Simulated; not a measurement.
## How much do the gradients of Li2CO3 depend on the method?

Cell: an entry of the Crystallography Open Database (COD), its atoms then relaxed with PBE in this cell.

```cif
data_Li2CO3
_symmetry_space_group_name_H-M 'C2/c'
_symmetry_Int_Tables_number 15
_cell_length_a 8.3593
_cell_length_b 4.9725
_cell_length_c 6.1975
_cell_angle_alpha 90.000
_cell_angle_beta 114.830
_cell_angle_gamma 90.000
loop_
_atom_site_label
_atom_site_type_symbol
_atom_site_symmetry_multiplicity
_atom_site_Wyckoff_symbol
_atom_site_fract_x
_atom_site_fract_y
_atom_site_fract_z
Li Li 8 f 0.6976 0.9472 0.8358
C C 4 e 0.5000 0.5670 0.2500
O7 O 4 e 0.5000 0.8244 0.2500
O9 O 8 f 0.1475 0.9358 0.3127
```

One atom of each set is listed; the run and its k-mesh use a cell of 12 atoms with edges of 4.86, 4.86, 6.20 Å.

First run. Computed with an electronic-structure code: DFT, PBE, plane waves and PAW, scalar-relativistic, 420 eV cutoff, Γ-centred 5×5×4 k-points, Fermi–Dirac smearing 0.02 eV.

```
site  V_zz (10²¹ V/m²)     η
  Li             0.081  0.83
   C              2.64  0.14
  O7            -11.94  0.97
  O9             12.51  0.88
```

Second run. The same atoms and settings, except that the functional is r2SCAN and the cutoff is 500 eV.

Problem. What does the second run give?

Solution. 

```
site    V_zz     η  change of V_zz
  Li   0.077  0.85            0.00
   C    3.13  0.13           +0.49
  O7  -12.42  0.97           -0.48
  O9   12.94  0.88           +0.43
```

The largest change of V_zz is on C, from 2.64 to 3.13. In per cent, |V_zz| changes by +19 on C, +3 to +4 on O (all sites that start above 0.5).

With these PAW files V_zz is typically within 2 to 3 % of all-electron values, but misses above 10 % occur on Li.
For the second run: The largest force is 0.5 eV/Å, so the atoms aren't at the calculated equilibrium and relaxing them would move these values.

Time and hardware: of two timed runs behind this (inputs of 12 atoms), the shorter took 14 s of wall time and the longer 22 s, on one thread of Intel Xeon 6975P-C (Granite Rapids). Launch command: `dft run input.yaml --threads 1 --pin off --max-ram 2560MiB --backend cpu --events-out ev --progress --plain --runs-dir out`. The hosts were shared, so the times are rough. The program was a development build.
